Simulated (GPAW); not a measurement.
The system is Zn.

```
CELL_PARAMETERS angstrom
0.00000 1.96478 1.96478
1.96478 0.00000 1.96478
1.96478 1.96478 0.00000
ATOMIC_POSITIONS crystal
Zn 0.00000 0.00000 0.00000
```

This isn't the form of Zn at room conditions, which is hcp.

* Program: GPAW 26.7.0
* Task: relaxation of cell and atoms
* Functional: PBEsol
* Potentials or basis: PAW data sets generated in the run's folder for this functional
* Cutoff: 600 eV
* Basis: pw
* k mesh: 12 × 12 × 12
* Occupations: fermi-dirac, width 0.05 eV
* Spin: no spin polarisation

At the start: pressure -5.4 GPa; volume 15.17 Å³/atom.

Problem. How do energy, volume and symmetry change on relaxing?

Solution. Over 4 steps the energy falls by 20.2 meV/atom and the volume is 14.08 Å³/atom (-7.2 %); space group Fm-3m (No. 225, to 0.05 Å).

Step by step:
| step | energy change (eV) | largest force (eV/Å) | pressure (GPa) | volume (Å³) |
| --- | --- | --- | --- | --- |
| 1 | 0.0000 | 0.0000 | -5.39 | 15.17 |
| 2 | -0.0098 | 0.0000 | -4.05 | 14.84 |
| 3 | -0.0200 | 0.0000 | 0.65 | 13.97 |
| 4 | -0.0202 | 0.0000 | -0.06 | 14.08 |

Final structure:
```
Zn
1.0
     0.00000    1.91649    1.91649
     1.91649    0.00000    1.91649
     1.91649    1.91649    0.00000
Zn
1
Direct
  0.00000 0.00000 0.00000
```

Caveat: the real-space grid changes only in steps as the cell moves.

The PBEsol cell relaxation behind this needed 26 s (wall time) on one thread of Arm Neoverse V2. The host was shared, so the time is rough.
